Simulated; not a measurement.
# GaNi3: how the settings move a single-point run

Question: which choices in the input matter for GaNi3?

Method: reference: DFT, PBE, PAW with the program's default frozen-core files, scalar-relativistic.

### 1 The system as given

Symmetry: Pm-3m, No. 221, cubic system. Conventional cell: a = 3.079 Å, b = 3.079 Å, c = 3.079 Å, α = 90.00°, β = 90.00°, γ = 90.00°. Ga (site symmetry m-3m) is surrounded by 12 Ni at 2.18 Å. Around Ni (site symmetry 4/mmm) lie 4 Ga at 2.18 Å and 8 Ni at 2.18 Å.

As a file:

```
CELL_PARAMETERS angstrom
3.07912 0.00000 0.00000
0.00000 3.07912 0.00000
0.00000 0.00000 3.07912
ATOMIC_POSITIONS crystal
Ga 0.00000 0.00000 0.00000
Ni 0.50000 0.00000 0.50000
Ni 0.00000 0.50000 0.50000
Ni 0.50000 0.50000 0.00000
```

### 2 Reference

File input.yaml:

```yaml
crystal:
  lattice:
    - [3.0791181906, 0.0, 0.0]
    - [0.0, 3.0791181906, 0.0]
    - [0.0, 0.0, 3.0791181906]
  atoms:
    - { symbol: Ga, position: [0.0, 0.0, 0.0] }
    - { symbol: Ni, position: [0.5, 0.0, 0.5] }
    - { symbol: Ni, position: [0.0, 0.5, 0.5] }
    - { symbol: Ni, position: [0.5, 0.5, 0.0] }
kpoints:
  mp_grid: { grid: [8, 8, 8] }
scf:
  occupations: { method: fermi_dirac, width: 0.08 }
  lower_state_search: "off"
hamiltonian:
  xc: pbe
  pseudopotentials: { kind: paw }
output:
  forces: true
  stress: true
  eigenvalues: true
```

Run with:

```console
$ dft run input.yaml --threads 2 --pin off --max-ram 6144MiB --backend cpu --events-out ev --progress --plain --runs-dir out
```

Excerpt of the output:

```text
[...]
Basis set: ecut = 420 eV, 587 PW (Γ), exchange–correlation on 48×48×48 points (8 copies of the dense FFT grid, shifted against one another)
[...]
k-points: 35 of 512
[...]
SCF iter   1: F=—  HF=-21295.076140 eV  |F-HF|=—  |Δ(HF+E_count)|=         —  Δρ=1.26e-2  dr2=2.27e-2  ethr=1.77e-3  ⟨swp⟩=7.0  Hψ=5807  notcnv=0  defer=19
preconditioner: auto → Kerker (q_TF=auto, 3.133 Å⁻¹)  [metal: Δε(μ)=0.067 eV  Ē_g=15.446 eV  σ=0.080 eV  W_gap=0.21  n_scr=18 (ndim 8)  ℏωp=45.1 eV  f_vac=0.000  D(μ)=3.27/eV (n_scr^D=32)]
SCF iter   2: F=—  HF=-21295.071775 eV  |F-HF|=—  |Δ(HF+E_count)|=   4.37e-3  Δρ=3.38e-3  dr2=1.61e-3  ethr=3.39e-5  ⟨swp⟩=2.1  Hψ=3000  notcnv=0  defer=53
[...]
SCF iter   7: F=—  HF=-21295.071558 eV  |F-HF|=—  |Δ(HF+E_count)|=   1.31e-7  Δρ=2.82e-5  dr2=2.87e-7  ethr=2.41e-9  ⟨swp⟩=2.0  Hψ=2170  notcnv=0  defer=53
SCF iter   8: F=-21295.071558 eV  HF=-21295.071558 eV  |F-HF|=1.27e-9  |Δ(HF+E_count)|=   8.72e-8  Δρ=3.55e-6  dr2=1.58e-9  ethr=1.49e-10  ⟨swp⟩=11.5  Hψ=7558  notcnv=0
[...]
SCF converged after 8 iterations
Free energy (F): -21295.071558 eV
[...]
E sigma→0 (E₀):  -21295.037764 eV
[...]
Fermi energy:    29.214044 eV
[...]
  P = ⅓ Tr σ = 242.5210 GPa (2425.210 kbar)
[...]
```

Run time: 1.7 s. Hardware: 2 threads of Arm Neoverse V1, shared host; peak memory 0.34 GiB.

### 3 Variant: symmetry.detect false, mp_grid.grid [3, 3, 3], dr2_threshold 1.0e-05

Edit input.yaml of step 2 so:

```diff
@@ -10,4 +10,5 @@
     - { symbol: Ni, position: [0.5, 0.5, 0.0] }
+  symmetry: { detect: false }
 kpoints:
-  mp_grid: { grid: [8, 8, 8] }
+  mp_grid: { grid: [3, 3, 3] }
 scf:
@@ -15,2 +16,3 @@
   lower_state_search: "off"
+  convergence: { dr2_threshold: 1.0e-05 }
 hamiltonian:
```

Run with:

```console
$ dft run input.yaml --threads 2 --pin off --max-ram 6144MiB --backend cpu --events-out ev --progress --plain --runs-dir out
```

Log, cut to the lines that bear on the results:

```text
Warning: scf.convergence.dr2_threshold = 1e-5 eV is looser than this run's default, which is 1e-7 eV or tighter. The error in the forces grows as the threshold's square root, so leave the key out unless less accurate forces are enough
Warning: output.stress: scf.convergence.dr2_threshold = 1e-5 eV is looser than the 4e-10 eV advised for a printed stress (1e-10 eV for each atom of the cell: 4). What an SCF threshold leaves in a stress goes as its square root, and in the free energy as the threshold itself, and one [...]
Pseudopotentials: kind: paw
Pseudopotential: Ga, paw, valence charge 13, recommended cutoff 420 eV (normal)
Pseudopotential: Ni, paw, valence charge 18, recommended cutoff 420 eV (normal)
Functional definition: PBE
[...]
Crystal: 4 atoms, lattice volume = 29.193 Å³
Basis set: ecut = 420 eV, 587 PW (Γ), exchange–correlation on 48×48×48 points (8 copies of the dense FFT grid, shifted against one another)
Bands: 41, of which v1, the nominal top of the filled ones, is band 34 counted from 1 (33 counted from 0)
Symmetry: 1 space group operations
k-points: 14 of 27 (time reversal used)
[...]
SCF iter   1: F=—  HF=-21294.828250 eV  |F-HF|=—  |Δ(HF+E_count)|=         —  Δρ=2.43e-2  dr2=8.06e-2  ethr=1.77e-3  ⟨swp⟩=5.9  Hψ=2241  notcnv=0  defer=3
[...]
SCF iter   6: F=-21294.812294 eV  HF=-21294.812295 eV  |F-HF|=1.16e-6  |Δ(HF+E_count)|=   7.72e-6  Δρ=8.32e-5  dr2=1.03e-6  ethr=1.49e-8  ⟨swp⟩=12.3  Hψ=3337  notcnv=0
[...]
SCF converged after 6 iterations
Free energy (F): -21294.812294 eV
[...]
E sigma→0 (E₀):  -21294.782699 eV
Entropy (-TS):   -0.059189 eV (-14.797 meV/atom)
Fermi energy:    29.534958 eV
[...]
--- Forces (eV/Å), atoms counted from 1 ---
  atom   1  Ga    -0.00000000    -0.00000002     0.00000001
  atom   2  Ni    -0.00000008    -0.00000013    -0.00000013
  atom   3  Ni    -0.00000030    -0.00000015    -0.00000006
  atom   4  Ni     0.00000015     0.00000005     0.00000027
[...]
--- Stress (GPa, compression-positive) ---
      244.325882      -0.000000       0.000006
       -0.000001     244.325531       0.000006
        0.000006       0.000006     244.325341
  P = ⅓ Tr σ = 244.3256 GPa (2443.256 kbar)
--- Band table (eV; the first three rows and the last of 14) ---
[...]
```

It took 1.6 s on 2 threads of Arm Neoverse V1, shared host; peak memory 0.28 GiB.

Changing the use of symmetry, k-point mesh and convergence setting moves the energy by +64.8 meV/atom, and the pressure goes from 242.5 to 244.3 GPa. The energy is not variational in the mesh, so the sign tells nothing. Of the settings changed, the mesh is the one that moves energies this far. These settings are too coarse to quote as the system's properties.

### 4 Comparison

```tsv
run	ending	energy change	pressure (GPa)	gap (eV)	force (eV/Å)	cycles	time
reference	converged	0	242.5	0.00	0.00	8	1.7 s
1: symmetry.detect false, mp_grid.grid [3, 3, 3], dr2_threshold 1.0e-05	converged	+64.8 meV/atom	244.3	0.00	0.00	6	1.6 s
```

Residual by cycle in the longest SCF loop of each run; runs are numbered as in the table. The quantity is the density residual dr2, in eV.

```tsv
cycle	reference	run 1
1	0.0227	0.0806
2	0.00161	0.00741
3	4.9e-4	0.00103
4	5.3e-5	3.3e-5
5	2.1e-5	1.8e-5
6	1.6e-6	1.0e-6
7	2.9e-7	-
8	1.6e-9	-
```

Changing the use of symmetry, k-point mesh and convergence setting moves the energy by +64.8 meV/atom, and the pressure goes from 242.5 to 244.3 GPa. The energy is not variational in the mesh, so the sign tells nothing. Of the settings changed, the mesh is the one that moves energies this far. The structure is not at rest: the sound run finds 243 GPa, so these are no properties of the relaxed crystal. 
